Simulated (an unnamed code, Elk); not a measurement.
## BaHg (Pm-3m): two all-electron programs compared

```
Ba Hg
1.0
     4.17876    0.00000    0.00000
     0.00000    4.17876    0.00000
     0.00000    0.00000    4.17876
Ba Hg
1 1
Cartesian
  0.0000 0.0000 0.0000
  2.0894 2.0894 2.0894
```

Cell and positions are as listed in the database, not relaxed. Both programs use PBEsol, scalar-relativistic bands, a 8×8×8 mesh for the density and a 12×12×12 mesh for the levels. Elk 11.2.3 with local patches: APW+lo, RKmax 7.5, extra and conduction local orbitals on the fine mesh. The unnamed code: LAPW with a basis error target of 1 meV/atom.

(1) How do the interband spectra along x compare, as means of ε₂ over windows of 3 eV (independent particles; Gaussian lines of σ = 0.15 eV in the unnamed code, Lorentzian lines of half width 0.19 eV in Elk)?

(2) And the Drude plasma energy along x?

Answers

(1) 

```csv
window (eV),Elk,unnamed code,unnamed code/Elk
3 to 6,3.33,3.31,0.99
6 to 9,1.83,1.84,1.01
9 to 12,0.72,0.66,0.91
12 to 15,1.12,1.08,0.97
15 to 18,1.78,1.88,1.06
```

Lorentzian tails move some weight between windows, most of all next to a gap or a strong peak.

(2) Elk's sum at the mesh points (smearing 0.19 eV) gives 4.80 eV, the unnamed code's at the mesh points (smearing 0.054 eV) 5.69 eV, and a sum over the unnamed code's slopes with each state quadratic over its cell 4.92 eV. Sums at mesh points hang on mesh and smearing, so their spread is mostly sampling and not basis.

Known limits: no spin-orbit coupling on heavy atoms; filled d bands lie too high at this level, so their transitions start too early; these sums move with the mesh, by several per cent and more for small sheets.

Wall times with 2 atoms in the input: PBEsol band structure in the unnamed code, 2.3 min, on one thread of Arm Neoverse V1. The times give a sense of scale. The hosts were shared, and the unnamed code was a development build.
